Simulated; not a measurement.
SbPd: computed properties

All numbers below come from DFT PBE, scalar-relativistic, plane waves, PAW.

Plane waves to 420 eV, a k mesh through Γ of 12×12×8 on the computed 4-atom cell and Gaussian smearing (0.10 eV); no spin polarisation.

The structure is relaxed at this level of theory with its symmetry kept. Whether it is the stable form of this composition wasn't checked.

The structure is hexagonal, space group P6_3/mmc (No. 194). Conventional cell: a = 4.145 Å, b = 4.145 Å, c = 5.684 Å, α = 90.00°, β = 90.00°, γ = 120.00°. Sb (site symmetry -6m2) has 6 Pd at 2.78 Å as nearest neighbours. Pd (site symmetry -3m) is surrounded by 6 Sb at 2.78 Å and 2 Pd at 2.84 Å.

```
Volume per atom                                                   : 21.15 Å³
Formation energy from the elements' standard states (uncorrected) : -0.425 eV/atom
Kohn–Sham band gap                                                : none (metal)
Density of states at the Fermi level                              : 1.84 states/eV per cell
Löwdin character within 0.5 eV of the Fermi level                 : Sb 5p 56 %, Pd 4d 31 %, Sb 5s 8 %, unprojected 5 %
Bulk modulus                                                      : 104 GPa
Its pressure derivative                                           : 5.2
Bader charges (e)                                                 : Sb (2 in the cell) 0.43, Pd (2 in the cell) -0.43
```

Spin-orbit coupling is left out, which matters for the bands of heavy elements.

Cost: 9 runs of about 5.3 core-minutes in all, on Intel Xeon Platinum 8375C (Ice Lake) (shared hosts).